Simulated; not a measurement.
**Structures of VSi$_{2}$: which is lowest?**

Plane-wave DFT with scalar-relativistic PAW potentials, cutoff 420 eV, Γ-centred meshes chosen by cell and gap, Gaussian smearing with energies taken to zero width. Every cell was relaxed (cell and atoms) in a run of its own, within the symmetry of its start. Functional: PBE.

Relaxed structures (starts from databases or built by putting these elements on another compound's sites):
A. P6/mmm, 3 atoms in the computed cell, a = 4.268 Å, c = 2.489 Å; sites (symmetry × multiplicity) V 6/mmm × 1, Si -6m2 × 2; start: built
B. I4/mmm, 3 atoms in the computed cell, a = 3.141 Å, c = 7.809 Å; sites (symmetry × multiplicity) Si 4mm × 4, V 4/mmm × 2; start: built
C. P4/nmm, 6 atoms in the computed cell, a = 3.313 Å, c = 7.594 Å; sites (symmetry × multiplicity) V 4mm × 2, Si -4m2 × 2 + 4mm × 2; start: built
D. Fddd, 6 atoms in the computed cell, a = 4.546 Å, b = 8.024 Å, c = 8.411 Å; sites (symmetry × multiplicity) V 222 × 8, Si .2. × 16; start: built
E. P6_222, 9 atoms in the computed cell, a = 4.565 Å, c = 6.368 Å; sites (symmetry × multiplicity) V 222 × 3, Si ..2 × 6; start: database
F. Cmcm, 6 atoms in the computed cell, a = 3.407 Å, b = 13.069 Å, c = 3.549 Å; sites (symmetry × multiplicity) V m2m × 4, Si m2m × 4 + m2m × 4; start: built
G. P4/mmm, 3 atoms in the computed cell, a = 4.254 Å, c = 2.574 Å; sites (symmetry × multiplicity) V 4/mmm × 1, Si mmm. × 2; start: built

Problem. Rank them by energy. Could pressure change the order?

Solution.
```csv
structure,group,E − E(lowest) (meV/atom),V (Å³/atom),gap on mesh (eV)
E,P6_222,0.0,12.77,0.00
D,Fddd,24.4,12.78,0.00
B,I4/mmm,68,12.84,0.00
F,Cmcm,189,13.17,0.00
C,P4/nmm,194,13.89,0.00
G,P4/mmm,402,15.53,0.00
A,P6/mmm,436,13.09,0.00
```

E is lowest, 24 meV/atom under D. The two lowest differ in volume by under 3 %, too little for a first-order estimate of what pressure does to that pair (other pairs aren't weighed here); with rigid cells even 3 % in favour of the higher one would need about 10 GPa. Other structures may lie lower than all of these, and vibrations aren't counted.

Time and hardware: 7 timed runs behind this (PBE cell relaxation; inputs of 3 to 9 atoms) needed 25 s to 3.5 min of wall time each (median 41 s), on 1 to 4 threads of various AMD EPYC, Arm Neoverse and Intel Xeon processors. Launch command of the longest: `dft run input.yaml --threads 1 --pin off --max-ram 2560MiB --backend cpu --events-out ev --progress --plain --runs-dir out`. The hosts were shared with other jobs. The program was a development build.
